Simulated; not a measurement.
C2F4 on a (111) slab of ZrO2 (Fm-3m (No. 225)), 9 planes, outer planes O (top) and O (bottom), 1 a cell of 44.8 Å², relaxed and still whole (its atoms last):

```xyz
42
Lattice="7.1949 0.0000 0.0000 -3.5975 6.2310 0.0000 0.0000 0.0000 26.6784" Properties=species:S:1:pos:R:3 pbc="T T T"
O     1.7987    3.1155    8.0000
O     3.5975    0.0000    8.0000
O    -1.7987    3.1155    8.0000
O     0.0000    0.0000    8.0000
Zr    1.7987    1.0385    8.7343
Zr    0.0000    4.1540    8.7343
Zr    5.3962    1.0385    8.7343
Zr    3.5975    4.1540    8.7343
O     3.5975    2.0770    9.4687
O     1.7987    5.1925    9.4687
O     0.0000    2.0770    9.4687
O    -1.7987    5.1925    9.4687
O     3.5975    4.1540   10.9373
O     5.3962    1.0385   10.9373
O     0.0000    4.1540   10.9373
O     1.7987    1.0385   10.9373
Zr    3.5963    2.0775   11.6653
Zr    1.7992    5.1923   11.6643
Zr    0.0015    2.0763   11.6646
Zr   -1.7997    5.1934   11.6651
O    -1.8017    3.1174   12.4032
O     0.0051   -0.0016   12.4160
O     1.8029    3.1120   12.4161
O     3.5911    0.0036   12.4083
O    -1.7915    5.1836   13.8335
O    -0.0112    2.0836   13.8224
O     1.7886    5.1987   13.8179
O     3.6094    2.0752   13.8334
Zr   -1.7900    3.1106   14.5542
Zr   -0.0048   -0.0022   14.5730
Zr    1.8001    3.1200   14.5728
Zr    3.5982   -0.0003   14.5627
O     0.0109    4.1525   15.3676
O     1.7894    1.0444   15.3544
O     3.5819    4.1628   15.3563
O     5.4037    1.0303   15.3684
F     5.4617    4.7023   18.0677
C     6.0462    3.5187   18.2000
F     7.3568    3.5965   18.3820
C     5.3822    2.3582   18.1995
F     5.9799    1.1892   18.3813
F     4.0657    2.2620   18.0667
```

Method: DFT PBE+D3(BJ), scalar-relativistic, plane waves, PAW. Settings: cutoff 420 eV, Γ-centred mesh 3×3×1 on the computed 42-atom cell, Gaussian smearing of 0.05 eV; no spin polarisation. The cell repeats along c with a dipole correction in the vacuum.

It binds with 0.32 eV a molecule against the clean slab and the free molecule (no zero-point or thermal terms); its shortest contact is F–O 3.07 Å. Take first-order desorption with no barrier to adsorption, no reaction on the face and an assumed prefactor of 10^13 s⁻¹.

Q: How long does a molecule stay at 573 K?

A: τ = ν⁻¹·exp(E/k_BT) with k_BT = 0.0494 eV: E/k_BT = 6.5, so τ ≈ 7×10^-11 s. At about one hit a site a second (10⁻⁶ mbar) the coverage is near τ × 1 s⁻¹, so a layer needs more than atmospheric pressure.

Q: Where does its peak lie in a desorption experiment heated at 2 K/s?

A: The peak obeys E/(k_B·T_p²) = (ν/β)·exp(−E/k_BT_p). Solving gives T_p ≈ 121 K (E/k_BT_p = 30.6). An error of 0.1 eV in E moves it by about 38 K, and larger molecules have larger prefactors, which lowers it.

Q: Is this physisorption or chemisorption?

A: The tightest contact, C–Zr 3.72 Å, is 1.48 times the sum of covalent radii, and deformation and lateral interaction add up to -0.01 eV; about 0.02 e cross the plane between them. This is physisorption.

The reference crystal is the fluorite-type form of ZrO2, which isn't its usual structure.

Wall times, where recorded: PBE+D3(BJ) cell relaxation (3 atoms), 1.8 s on 4 threads; PBE+D3(BJ) single point (3 runs, 6 to 42 atoms), 2.8 to 27 s each on 4 threads; PBE+D3(BJ) relaxation (4 runs, 6 to 42 atoms), 24 s to 12 min each on 4 to 8 threads. They ran on various Arm Neoverse and Intel Xeon processors. Launch command of the longest: `dft run input.yaml --threads 4 --pin off --max-ram 10240MiB --backend cpu --events-out ev --progress --plain --runs-dir out`. This isn't a like-for-like benchmark. The hosts were shared with other jobs. The program was a development build.
